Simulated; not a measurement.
NbC (Niobocarbide) under changes of volume

One of the cells (11.158 Å³/atom); the others are scaled copies at fixed shape and fractional positions:

```
CELL_PARAMETERS angstrom
0.00000 2.23455 2.23455
2.23455 0.00000 2.23455
2.23455 2.23455 0.00000
ATOMIC_POSITIONS crystal
Nb 0.00000 0.00000 0.00000
C 0.50000 0.50000 0.50000
```

```yaml
Program: an electronic-structure code
Functional: HSE06
Potentials_or_basis: built-in PAW
Cutoff: "420 eV (not typed: the program's choice for these potentials)"
k_mesh: 5 × 5 × 5
Occupations: fermi-dirac, width 0.05 eV
Spin: no spin polarisation
```

```csv
volume (Å³/atom),energy over the lowest point (meV/atom),pressure (GPa)
10.488,29.03,18.5
10.711,9.11,10.3
10.934,0.00,2.9
11.158,?,?
11.381,10.06,-9.7
11.604,27.37,-15.1
11.827,51.93,-20.0
```

Question: What does the run at 11.158 Å³/atom give?

Answer: Energy over the lowest point 0.70 meV/atom; pressure -3.7 GPa.

Worked out: A Birch-Murnaghan fit of order 3 (a polynomial in V^(-2/3)) to the other rows has its minimum at 11.03 Å³/atom with B0 = V·E''(V) = 331 GPa and B' = 4.0. It gives 0.62 meV/atom at 11.158 Å³/atom, against the run's 0.70, and -dE/dV = -3.7 GPa, against -3.7.

Energies are extrapolated to zero smearing.

Caveats: all runs use coarse meshes; the PAW data sets come from PBE, with cores solved anew for the run's functional, which leaves a small shift of forces and pressure; the thresholds are loose for stress.

Cost: 7 timed runs behind this (HSE06 single point; inputs of 2 atoms) took 8.2 to 10 s of wall time each (median 9.4 s), on 2 threads of Intel Xeon at 2.8 GHz (Skylake/Cascade Lake). Launch command: `dft run input.yaml --threads 2 --pin off --max-ram 5632MiB --backend cpu --events-out ev --progress --plain --runs-dir out`. The hosts were shared with other jobs. The program was a development build.
